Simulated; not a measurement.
# TaS2: the cost of one run

Program: an electronic-structure code. Level of theory: DFT PBE+D3(BJ), scalar-relativistic, plane waves, PAW. These are calculated values, not measurements.

6 further runs of the same task are left out: 6 set aside as unsound or not needed.

## Step 1: The structure to begin with

Symmetry: P-3m1, No. 164, trigonal system. The conventional cell has a = 3.328 Å, b = 3.328 Å, c = 5.787 Å, α = 90.00°, β = 90.00°, γ = 120.00°. Around Ta (site symmetry -3m) lie 6 S at 2.47 Å. S (site symmetry 3m) is surrounded by 3 Ta at 2.47 Å.

As a file:

```
Ta S
1.0
     3.32833    0.00000    0.00000
    -1.66416    2.88242    0.00000
     0.00000    0.00000    5.78684
Ta S
1 2
Direct
  0.00000 0.00000 0.00000
  0.33333 0.66667 0.26700
  0.66667 0.33333 0.73300
```

It is the result of an earlier relaxation at this level (volume 18.51 Å³/atom; gap on the mesh: none (metal)).

## Step 2: Plan of the line

Gamma surface: rigid slide across a plane, one fault a cell; the plane is (0 0 1) of the conventional cell, and the faces at the cut hold S and S.

The axes are (1) slide along a1: 12 values from 0.000 to 0.917, periodic; (2) slide along a2: 12 values from 0.000 to 0.917, periodic.

Nothing else is relaxed (rigid halves, spacing across the cut fixed). Energies count from the perfect crystal. Points are written as (first, second).

The two vectors of the plane (Å): (-3.328, 0.000, 0.000); (-1.664, -2.882, 0.000).

## Step 3: The run at (0/12, 1/12) of the map's two axes

Input file input.yaml:

```yaml
crystal:
  lattice:
    - [-3.3283270127, 0.0, 0.0]
    - [-1.6641635063, -2.8824157451, 0.0]
    - [-0.1386802922, -0.2402013121, 11.5736721893]
  atoms:
    - { symbol: Ta, position: [0.0, 0.9791666667, 0.25] }
    - { symbol: Ta, position: [0.0, 0.9375, 0.75] }
    - { symbol: S, position: [0.3333333333, 0.2597083979, 0.8834992253] }
    - { symbol: S, position: [0.3333333333, 0.3013750646, 0.3834992253] }
    - { symbol: S, position: [0.6666666667, 0.6569582688, 0.1165007747] }
    - { symbol: S, position: [0.6666666667, 0.6152916021, 0.6165007747] }
basis:
  ecutwfc: 420
kpoints:
  mp_grid: { grid: [13, 13, 4] }
hamiltonian:
  xc: pbe
  dispersion: d3bj
scf:
  occupations: { method: gaussian, width: 0.15 }
output:
  forces: true
  stress: true
  eigenvalues: true
```

Started as:

```bash
$ dft run input.yaml --threads 2 --pin off --max-ram 4096MiB --backend cpu --events-out ev --progress --plain --runs-dir out
```

What time and memory should one allow on 2 threads of Intel Xeon 6975P-C (Granite Rapids), shared host?

About 15 s, with a peak of 1 GiB.
